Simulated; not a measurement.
**CuI: all-electron results**

```yaml
crystal:
  lattice:
    - [4.31000, 0.00000, 0.00000]
    - [-2.15500, 3.73257, 0.00000]
    - [0.00000, 0.00000, 7.09000]
  atoms:
    - { symbol: Cu, position: [0.33333, 0.66667, 0.00000] }
    - { symbol: Cu, position: [0.66667, 0.33333, 0.50000] }
    - { symbol: I, position: [0.33333, 0.66667, 0.38500] }
    - { symbol: I, position: [0.66667, 0.33333, 0.88500] }
```

Atom numbers follow the list: Cu1, Cu2, I3, I4.

The cell comes from COD entry 9008867, which wasn't checked; take it as a given geometry.

No spin–orbit coupling, which matters for the heavy atoms here.

Levels of theory: DFT, LDA, all-electron LAPW, scalar-relativistic; DFT, LDA, PAW with the program's default frozen-core files, scalar-relativistic; DFT, LDA, all-electron PAW with datasets made for the crystal, scalar-relativistic.

For LAPW: a Γ-centred 10×10×5 k mesh, Fermi–Dirac smearing of 0.05 eV, basis error target 0.5 meV/atom, no spin polarisation. PAW takes a cutoff of 420 eV at this cell (files made with PBE, cores remade for this functional). The crystal-made all-electron datasets (AE datasets) take a cutoff of 220 eV at this cell. The runs share mesh, smearing and spin set-up. Values come from LAPW unless marked.

No spin–orbit coupling: at heavy atoms the gradients can be off by tens of per cent for that reason.

| Property | Result |
| --- | --- |
| Pressure at this cell | -49.7 kbar |
| Band gap | 0.92 eV, direct at Γ |
| Stress xx, yy, zz (compression positive) | -4.82, -4.82, -5.27 GPa |
| Largest force | 0.108 eV/Å on I4 |
| Löwdin charges (with 0.34 e of the cell spilling out of the atomic basis, so their sizes and signs hang on that basis) | Cu1 0.43, I3 -0.26 e |
| Bader charges (from the PAW run) | Cu1 +0.27, I3 -0.27 e |
| Field gradients Vzz (crystal-made datasets) | Cu1 0.73 (η = 0.00), I3 -2.95 (η = 0.00) in 10²¹ V/m² |
| Volume per atom | 28.51 Å³ |

Run times: 3 timed runs behind this (inputs of 4 atoms) took 74 s to 5.3 min of wall time each, on one thread of Arm Neoverse V2. Launch command: `dft run input.yaml --threads 1 --pin off --max-ram 4096MiB --backend cpu --events-out ev --progress --plain --runs-dir out`. The hosts were shared, so the times are rough. The program was a development build.
